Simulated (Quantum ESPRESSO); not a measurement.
# GaP: Berry-phase polarisation with WC

Crystal: GaP.

```xyz
2
Lattice="0.0000 2.7252 2.7252 2.7252 0.0000 2.7252 2.7252 2.7252 0.0000" Properties=species:S:1:pos:R:3 pbc="T T T"
Ga    0.0303    0.0609    0.0552
P     4.1628    4.0387    4.0920
```

The cell isn't the ideal one: atoms moved at random, drawn with an rms of 0.1 Å.

```
Program             : Quantum ESPRESSO 7.5
Task                : Berry-phase polarisation
Functional          : WC
Potentials or basis : unnamed-code NC SR PBE
Cutoff              : 1088 eV
Density cutoff      : 4354 eV
k mesh              : 6 × 6 × 6
Occupations         : fermi-dirac, width 0.05 eV
Spin                : no spin polarisation
Mixing beta         : 0.5
Most SCF iterations : 120
SCF threshold       : 4e-10 Ry
k points per string : 12 × 12 × 12
```

* Pressure: 0.5 GPa
* Largest force: 1.481 eV/Å
* Band gap on the k mesh: 0.96 eV, indirect (least direct gap 1.38 eV)

Forces on the atoms (eV/Å):
```
Ga   0.627 -1.163 -0.671
P   -0.627  1.163  0.671
```

Stress tensor (GPa, compression positive):
```
 0.69 -2.01 -3.53
-2.01  0.25  1.88
-3.53  1.88  0.66
```

Levels at points of the mesh, in eV from the valence-band top:
| k point | band 5 | band 6 | band 7 | band 8 | band 9 | band 10 | band 11 | band 12 | band 13 | band 14 |
| --- | --- | --- | --- | --- | --- | --- | --- | --- | --- | --- |
| (0.00, 0.00, 0.00) | -14.76 | -12.85 | -0.77 | -0.19 | 0.00 | 1.38 | 3.34 | 3.41 | 3.81 | 8.16 |
| (0.00, 0.00, -0.50) | -14.75 | -10.77 | -7.06 | -1.75 | -1.09 | 1.23 | 3.86 | 4.82 | 7.73 | 10.31 |
| (0.00, -0.50, -0.50) | -14.74 | -9.87 | -7.16 | -3.04 | -2.97 | 1.09 | 1.43 | 10.15 | 10.29 | 10.69 |
| (0.50, 0.50, 0.50) | -14.75 | -10.86 | -6.77 | -1.77 | -1.16 | 1.10 | 3.81 | 4.63 | 7.63 | 10.42 |
| (-0.50, 0.00, 0.00) | -14.77 | -10.61 | -7.47 | -1.52 | -1.27 | 1.47 | 4.31 | 4.69 | 7.88 | 10.09 |
| (0.00, -0.50, 0.00) | -14.75 | -10.85 | -6.80 | -1.77 | -1.14 | 1.11 | 3.81 | 4.66 | 7.64 | 10.41 |
| (-0.50, 0.00, -0.50) | -14.74 | -9.88 | -7.10 | -3.17 | -2.89 | 0.96 | 1.57 | 10.06 | 10.34 | 10.67 |
| (-0.50, -0.50, 0.00) | -14.74 | -9.87 | -7.16 | -3.05 | -2.95 | 1.08 | 1.44 | 10.15 | 10.30 | 10.68 |

Berry-phase polarisation along the lattice vectors (C/m²): -0.260, -0.445, -0.374; quanta: 1.525, 1.525, 1.525

Berry phases in units of 2π:
| direction | ionic | electronic | their sum is defined modulo |
| --- | --- | --- | --- |
| a1 | -0.155 | -0.015 | 1 |
| a2 | -0.074 | -0.218 | 1 |
| a3 | -0.144 | -0.101 | 1 |

Run time: 4.8 min on 1 thread of Arm Neoverse V2 (shared host), peak memory 0.13 GiB.

Caveat: the potentials were made for another functional, which shifts forces and pressure. A k mesh can miss the band edges.
